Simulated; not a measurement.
Zr:

```xyz
1
Lattice="-1.8100 1.8100 1.8100 1.8100 -1.8100 1.8100 1.8100 1.8100 -1.8100" Properties=species:S:1:pos:R:3 pbc="T T T"
Zr    0.0000    0.0000    0.0000
```

This isn't the form of Zr at room conditions, which is hcp.

| Item | Value |
| --- | --- |
| Program | unnamed code |
| Task | relaxation of cell and atoms |
| Functional | BLYP |
| Dispersion | D3(BJ) |
| Potentials or basis | built-in PAW |
| Cutoff | 420 eV (not typed: the program's choice for these potentials) |
| k mesh | 10 × 10 × 10 |
| Occupations | fermi-dirac, width 0.05 eV |
| Spin | no spin polarisation |

At the start: volume 23.72 Å³/atom.

Question: Where does the relaxation end?

Answer: It ends after 5 steps and the volume is 21.00 Å³/atom (-11.5 %); space group Im-3m (No. 229, to 0.05 Å).

The path:
| step | energy change (eV) | largest force (eV/Å) | volume (Å³) |
| --- | --- | --- | --- |
| 1 | 0.0000 | 0.0000 | 23.72 |
| 2 | -0.0847 | 0.0000 | 20.42 |
| 3 | -0.0896 | 0.0000 | 21.09 |
| 4 | -0.0897 | 0.0000 | 21.00 |
| 5 | -0.0894 | 0.0000 | 21.00 |

Final structure:
```xyz
1
Lattice="-1.7381 1.7381 1.7381 1.7381 -1.7381 1.7381 1.7381 1.7381 -1.7381" Properties=species:S:1:pos:R:3 pbc="T T T"
Zr    0.0000    0.0000    0.0000
```

Caveat: the plane-wave basis is chosen anew once the cell has moved, so the energies of steps on either side of that aren't comparable; the volume moved by -11 % from the deposited cell, more than functionals usually miss; pairwise dispersion overbinds metals, which lowers pressure and volume; the PAW data sets come from PBE, with cores solved anew for the run's functional, which leaves a small shift of forces and pressure.

Time and hardware: the BLYP+D3(BJ) cell relaxation behind this needed 2.1 s of wall time on 2 threads of Arm Neoverse V2, with a peak memory of 0.28 GiB. The command was `dft run input.yaml --threads 2 --pin off --max-ram 5632MiB --backend cpu --events-out ev --progress --plain --runs-dir out`. The host was shared, so the time is rough. The program was a development build.
